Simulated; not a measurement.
## VOF3, one structure, two calculations

Cell: a refined structure from the COD, ions relaxed with PBE at fixed cell.

Space group P2_1/c (No. 14); a = 5.5690, b = 5.0070, c = 9.3410 Å, β = 91.32°.

```
site  Wyckoff  site symmetry       x       y       z
   V       4e              1  0.6768  0.9189  0.3773
   O       4e              1  0.8061  0.6676  0.4405
  F9       4e              1  0.6505  0.1386  0.5467
 F13       4e              1  0.9085  0.1179  0.3178
 F17       4e              1  0.5538  0.8019  0.2110
```

One atom of each set is listed.

First run. Level of theory: DFT, PBE, plane waves and PAW, scalar-relativistic, 420 eV cutoff, Γ-centred 4×5×3 k-points, Fermi–Dirac smearing 0.02 eV.

```tsv
site	V_zz (10²¹ V/m²)	η
V	-4.24	0.69
O	-2.35	0.70
F9	-8.63	0.82
F13	-7.47	0.89
F17	8.84	0.62
```

Second run. The same atoms and settings, except that the functional is r2SCAN and the cutoff is 500 eV.

Task: Given the first result, estimate the second.

Result: 

```tsv
site	V_zz	η	change of V_zz
V	-3.85	0.74	+0.39
O	-1.99	0.88	+0.36
F9	-8.60	0.85	+0.03
F13	-7.63	0.99	-0.16
F17	9.20	0.57	+0.36
```

The largest change of V_zz is on V, from -4.24 to -3.85. In per cent, |V_zz| changes by -9 on V, -15 on O, 0 to +4 on F (all sites that start above 0.5). Where |V_zz| stays above 0.1, η moves most on O, from 0.70 to 0.88.

For the second run: The largest force is 0.8 eV/Å, so the atoms aren't at the calculated equilibrium and relaxing them would move these values.

Cost: of two timed runs behind this (inputs of 20 atoms), the shorter took 1.7 min of wall time and the longer 2.4 min, on one thread of Arm Neoverse V2. Launch command: `dft run input.yaml --threads 1 --pin off --max-ram 3072MiB --backend cpu --events-out ev --progress --plain --runs-dir out`. The hosts were shared, and the program was a development build.
